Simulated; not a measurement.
A run of the program:

The input input:

```
crystal:
  lattice:
    - [4.178357, 0.0, 0.0]
    - [0.0, 4.178357, 0.0]
    - [0.0, 0.0, 5.984423]
  atoms:
    - { symbol: Se, position: [0.0, 0.5, 0.760556] }
    - { symbol: Se, position: [0.5, 0.0, 0.239444] }
    - { symbol: Ti, position: [0.0, 0.0, 0.0] }
    - { symbol: Ti, position: [0.5, 0.5, 0.0] }
hamiltonian:
  xc: { exchange: pbe, correlation: pbe, exx: { coeff: 0.2, omega: 0.2 } }
  pseudopotentials: { kind: paw }
kpoints:
  mp_grid: { grid: [4, 4, 3] }
scf:
  occupations: { method: fermi_dirac, width: 0.05 }
output:
  forces: true
  stress: true
  eigenvalues: true
  write_density: true
  write_potential: true
  elf: true
  volumetric_format: npy
```

Hardware: 1 × NVIDIA H100 80GB HBM3 with 2 threads of AMD EPYC 7R13 Processor (Zen 3) (shared host).

How long does it take, and how much memory?

Run time: 14 s on 1 × NVIDIA H100 80GB HBM3 with 2 threads of AMD EPYC 7R13 Processor (Zen 3) (shared host), peak memory 2.2 GiB. Counts: scf iterations 28, plane waves 1989, k points 12, bands 34.
